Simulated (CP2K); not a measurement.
ThAs:

```xyz
2
Lattice="4.2228 0.0000 0.0000 2.1114 3.6571 0.0000 2.1114 1.2190 3.4479" Properties=species:S:1:pos:R:3 pbc="T T T"
Th    0.0000    0.0000    0.0000
As    4.2228    2.4381    1.7240
```

| Item | Value |
| --- | --- |
| Program | CP2K 2026.2 |
| Task | single point |
| Functional | PBE |
| Potentials or basis | GTH_POTENTIALS Th GTH-PBE-q12; POTENTIAL_UZH As GTH-PBE-q5; DZVP-MOLOPT-SR-GTH, DZVP-MOLOPT-PBE-GTH basis |
| Density cutoff | 6123 eV |
| k mesh | 8 × 8 × 8 |
| Occupations | fermi-dirac, width 0.05 eV |
| Spin | no spin polarisation |

On this cell: pressure 1.9 GPa; largest force zero by symmetry; band gap on the k mesh none (metal or under the smearing width).

The same run follows on a disturbed copy (atoms moved at random, drawn with an rms of 0.05 Å):

```
CELL_PARAMETERS angstrom
4.22284 0.00000 0.00000
2.11142 3.65709 0.00000
2.11142 1.21903 3.44794
ATOMIC_POSITIONS crystal
Th 0.00884 0.98963 0.01321
As 0.49959 0.51753 0.48980
```

Task: What changes?

Result: The energy (extrapolated to zero smearing) moves by +25.8 meV/atom; pressure 2.3 GPa; largest force 0.913 eV/Å; band gap on the k mesh none (metal or under the smearing width).

Forces on the atoms (eV/Å):
```
Th  -0.245  0.590 -0.652
As   0.246 -0.590  0.652
```

Stress tensor (GPa, compression positive):
```
 2.67 -0.17  0.27
-0.17  1.97 -0.18
 0.27 -0.18  2.20
```

Caveats: spin-orbit coupling is left out, which moves the levels of the heavy elements; the basis of atomic orbitals isn't converged, which shifts pressures, moduli and gaps.

Timing: of two timed runs behind this (PBE single point; inputs of 2 atoms), the shorter took 2.5 min of wall time and the longer 3.6 min, on 4 threads of Arm Neoverse N1. Launch command: `OMP_NUM_THREADS=4 cp2k.psmp -i thas_scf.inp -o thas_scf.out`. The hosts were shared with other jobs, which can slow a run.
